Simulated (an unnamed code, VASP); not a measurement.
# Two plane-wave programs on CaF2

INCAR

```
PREC     = Accurate       # precision mode
ENCUT    = 520            # plane-wave cutoff, eV
EDIFF    = 1E-7           # SCF threshold, eV
ISMEAR   = 0              # smearing method
SIGMA    = 0.05           # smearing width, eV
LREAL    = F              # projectors in reciprocal space
LASPH    = T              # aspherical terms in the spheres
NELM     = 100            # most SCF steps
ALGO     = Fast           # electronic algorithm
ISIF     = 2              # what is computed and relaxed
LWAVE    = F              # write WAVECAR
LCHARG   = F              # write CHGCAR
GGA      = PS             # functional
NBANDS   = 19             # bands
```

Contents of KPOINTS:

```
Automatic mesh
0
Gamma
  8 8 8
```

POSCAR

```
CaF2
1.0
    0.0000000000      2.6220000000      2.7312500000
    2.6220000000      0.0000000000      2.7312500000
    2.6220000000      2.6220000000      0.0000000000
Ca F
1 2
Direct
    0.0000000000      0.0000000000      0.0000000000
    0.2500000000      0.2500000000      0.2500000000
    0.7500000000      0.7500000000      0.7500000000
```

Input for the unnamed code:

```yaml
crystal:
  lattice:
    - [0.0, 2.622, 2.73125]
    - [2.622, 0.0, 2.73125]
    - [2.622, 2.622, 0.0]
  atoms:
    - { symbol: Ca, position: [0.0, 0.0, 0.0] }
    - { symbol: F, position: [0.25, 0.25, 0.25] }
    - { symbol: F, position: [0.75, 0.75, 0.75] }
basis:
  ecutwfc: 420
kpoints:
  mp_grid: { grid: [8, 8, 8] }
hamiltonian:
  xc: pbesol
scf:
  occupations: { method: gaussian, width: 0.05 }
output:
  forces: true
  stress: true
  eigenvalues: true
```

Change from the starting cell: strain -0.040 along x and y, +0.000 along z, atoms carried along.

Alike in both runs: task single point; functional PBEsol; k mesh 8 × 8 × 8; occupations gaussian, width 0.05 eV; no spin polarisation.

```csv
,VASP,unnamed code
version,VASP 6.6.1,unnamed code
potentials or method,"VASP PAW PBE potentials, release 64 (Ca_sv, F)","scalar-relativistic, plane waves, PAW"
plane-wave cutoff (eV),520,420
valence electrons in the cell,24,24
```

The unnamed code gave:

| Quantity | Value |
| --- | --- |
| gap on the k mesh at the Fermi level (eV) | 7.46 |
| least direct gap on the mesh (eV) | 7.72 |
| pressure (GPa) | 5.8 |
| largest component of the traceless stress (GPa) | 3.48 |

**Question.** Estimate VASP's values.

**Answer.** gap on the k mesh at the Fermi level (eV): 7.43; least direct gap on the mesh (eV): 7.69; pressure (GPa): 6.2; largest component of the traceless stress (GPa): 3.44.

Caveats: the PAW data sets were made with another functional, which shifts forces and pressure a little (VASP). A k mesh can miss the band edges.

Run times:

- unnamed code: 1.6 s of wall time on 1 thread (processor not recorded), started by `dft run input.yaml --threads 1 --pin off --max-ram 1228MiB --backend cpu --events-out ev --progress --plain --runs-dir out`.

Each run was timed once on a shared host, so it is rough. A time includes anything else that the run computed. The unnamed code was a development build.
